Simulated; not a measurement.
# Molecular dynamics of Mg7O8, charge -2

input.yaml

```yaml
accuracy: low
crystal:
  lattice:
    - [0.0, 4.484703, 4.484703]
    - [4.484703, 0.0, 4.484703]
    - [4.484703, 4.484703, 0.0]
  atoms:
    - { symbol: Mg, position: [0.0, 0.0, 0.0] }
    - { symbol: O, position: [0.25, 0.25, 0.25] }
    - { symbol: O, position: [0.25, 0.25, 0.75] }
    - { symbol: Mg, position: [0.0, 0.5, 0.0] }
    - { symbol: O, position: [0.25, 0.75, 0.25] }
    - { symbol: Mg, position: [0.0, 0.5, 0.5] }
    - { symbol: O, position: [0.25, 0.75, 0.75] }
    - { symbol: Mg, position: [0.5, 0.0, 0.0] }
    - { symbol: O, position: [0.75, 0.25, 0.25] }
    - { symbol: Mg, position: [0.5, 0.0, 0.5] }
    - { symbol: O, position: [0.75, 0.25, 0.75] }
    - { symbol: Mg, position: [0.5, 0.5, 0.0] }
    - { symbol: O, position: [0.75, 0.75, 0.25] }
    - { symbol: Mg, position: [0.5, 0.5, 0.5] }
    - { symbol: O, position: [0.75, 0.75, 0.75] }
total_charge: -2
basis:
  ecutwfc: 420.0
kpoints:
  mp_grid: { grid: [2, 2, 2] }
hamiltonian:
  xc: pbe
scf:
  occupations: { method: fermi_dirac, width: 0.05 }
  lower_state_search: "off"
md:
  timestep: 1
  n_steps: 160
  ensemble: nvt_langevin
  temperature: 1500.0
  initial_velocities: maxwell_boltzmann
  seed: 400324
  friction: 0.005
```

Command:

```bash
$ dft run input.yaml --threads 1 --pin off --max-ram 3072MiB --backend cpu --events-out ev --progress --plain --runs-dir out
```

It starts from an unrelaxed structure (largest force component 1.59 eV/Å).

Output, in part (step lines):

```
md step     0: t =     0.00 fs  T =  1400.0 K  F+E_penalty+E_count = -18008.80782970 eV  E_kin = 2.714460 eV  (11 SCF iters)
md step     1: t =     1.00 fs  T =  1364.9 K  F+E_penalty+E_count = -18008.82387963 eV  E_kin = 2.646446 eV  (8 SCF iters)
md step     2: t =     2.00 fs  T =  1370.0 K  F+E_penalty+E_count = -18008.82680862 eV  E_kin = 2.656223 eV  (8 SCF iters)
md step     3: t =     3.00 fs  T =  1389.5 K  F+E_penalty+E_count = -18008.81953298 eV  E_kin = 2.694169 eV  (7 SCF iters)
md step     4: t =     4.00 fs  T =  1432.2 K  F+E_penalty+E_count = -18008.79930437 eV  E_kin = 2.776796 eV  (7 SCF iters)
md step     5: t =     5.00 fs  T =  1441.1 K  F+E_penalty+E_count = -18008.76391960 eV  E_kin = 2.794124 eV  (5 SCF iters)
md step     6: t =     6.00 fs  T =  1407.0 K  F+E_penalty+E_count = -18008.71414245 eV  E_kin = 2.728103 eV  (5 SCF iters)
md step     7: t =     7.00 fs  T =  1361.5 K  F+E_penalty+E_count = -18008.65554246 eV  E_kin = 2.639800 eV  (5 SCF iters)
[... lines left out ...]
md step   159: t =   159.00 fs  T =   754.3 K  F+E_penalty+E_count = -18007.45366002 eV  E_kin = 1.462578 eV  (5 SCF iters)
md step   160: t =   160.00 fs  T =   792.5 K  F+E_penalty+E_count = -18007.50441585 eV  E_kin = 1.536656 eV  (8 SCF iters)
```

The steps, from the saved trajectory:

```json
{"time (fs)": "0.0", "T (K)": "1400", "potential energy less start (eV)": "0.000"}
{"time (fs)": "5.0", "T (K)": "1441", "potential energy less start (eV)": "0.044"}
{"time (fs)": "10.0", "T (K)": "1244", "potential energy less start (eV)": "0.369"}
{"time (fs)": "15.0", "T (K)": "921", "potential energy less start (eV)": "0.812"}
{"time (fs)": "20.0", "T (K)": "792", "potential energy less start (eV)": "1.177"}
{"time (fs)": "25.0", "T (K)": "814", "potential energy less start (eV)": "1.268"}
{"time (fs)": "30.0", "T (K)": "862", "potential energy less start (eV)": "1.118"}
{"time (fs)": "35.0", "T (K)": "841", "potential energy less start (eV)": "0.962"}
{"time (fs)": "40.0", "T (K)": "875", "potential energy less start (eV)": "0.858"}
{"time (fs)": "45.0", "T (K)": "973", "potential energy less start (eV)": "0.766"}
{"time (fs)": "50.0", "T (K)": "1146", "potential energy less start (eV)": "0.684"}
{"time (fs)": "55.0", "T (K)": "1172", "potential energy less start (eV)": "0.719"}
{"time (fs)": "60.0", "T (K)": "1011", "potential energy less start (eV)": "0.831"}
{"time (fs)": "65.0", "T (K)": "988", "potential energy less start (eV)": "0.952"}
{"time (fs)": "70.0", "T (K)": "1114", "potential energy less start (eV)": "1.110"}
{"time (fs)": "75.0", "T (K)": "1060", "potential energy less start (eV)": "1.254"}
{"time (fs)": "80.0", "T (K)": "1054", "potential energy less start (eV)": "1.384"}
{"time (fs)": "85.0", "T (K)": "928", "potential energy less start (eV)": "1.525"}
{"time (fs)": "90.0", "T (K)": "902", "potential energy less start (eV)": "1.536"}
{"time (fs)": "95.0", "T (K)": "1019", "potential energy less start (eV)": "1.268"}
{"time (fs)": "100.0", "T (K)": "1178", "potential energy less start (eV)": "0.959"}
{"time (fs)": "105.0", "T (K)": "1206", "potential energy less start (eV)": "0.856"}
{"time (fs)": "110.0", "T (K)": "1109", "potential energy less start (eV)": "0.961"}
{"time (fs)": "115.0", "T (K)": "929", "potential energy less start (eV)": "1.166"}
{"time (fs)": "120.0", "T (K)": "884", "potential energy less start (eV)": "1.201"}
{"time (fs)": "125.0", "T (K)": "1008", "potential energy less start (eV)": "1.043"}
{"time (fs)": "130.0", "T (K)": "1112", "potential energy less start (eV)": "0.881"}
{"time (fs)": "135.0", "T (K)": "1225", "potential energy less start (eV)": "0.808"}
{"time (fs)": "140.0", "T (K)": "1097", "potential energy less start (eV)": "0.938"}
{"time (fs)": "145.0", "T (K)": "989", "potential energy less start (eV)": "1.184"}
{"time (fs)": "150.0", "T (K)": "838", "potential energy less start (eV)": "1.421"}
{"time (fs)": "155.0", "T (K)": "739", "potential energy less start (eV)": "1.485"}
{"time (fs)": "160.0", "T (K)": "793", "potential energy less start (eV)": "1.303"}
```

The run went to its last step. The mean temperature of the second half is 33 % below the set value. A run of 0.16 ps of so small a system gives no equilibrium averages. Limits of this set-up: coarse k mesh, low accuracy level, charged cell in a uniform background, uncorrected.

Mean squared displacements from the first frame to the last, about the centre of mass: Mg 0.11 Å², O 0.11 Å².

Last frame:

```xyz
15
Lattice="0.0000 4.4847 4.4847 4.4847 0.0000 4.4847 4.4847 4.4847 0.0000" Properties=species:S:1:pos:R:3
Mg -0.281 0.538 -0.088
O 2.209 2.000 2.331
O 4.078 4.311 2.284
Mg 2.152 -0.173 2.280
O 4.069 2.325 4.776
Mg 4.124 2.083 1.693
O 6.626 4.541 4.349
Mg -0.348 2.082 2.236
O 1.720 4.089 4.321
Mg 1.695 4.388 2.147
O 4.157 6.324 4.152
Mg 1.938 2.166 4.340
O 4.290 4.579 6.702
Mg 4.271 4.385 4.202
O 6.562 6.814 6.432
```

Time of the run: 11 min on 1 thread of Arm Neoverse V1, with other jobs on the host, peak memory 0.48 GiB.
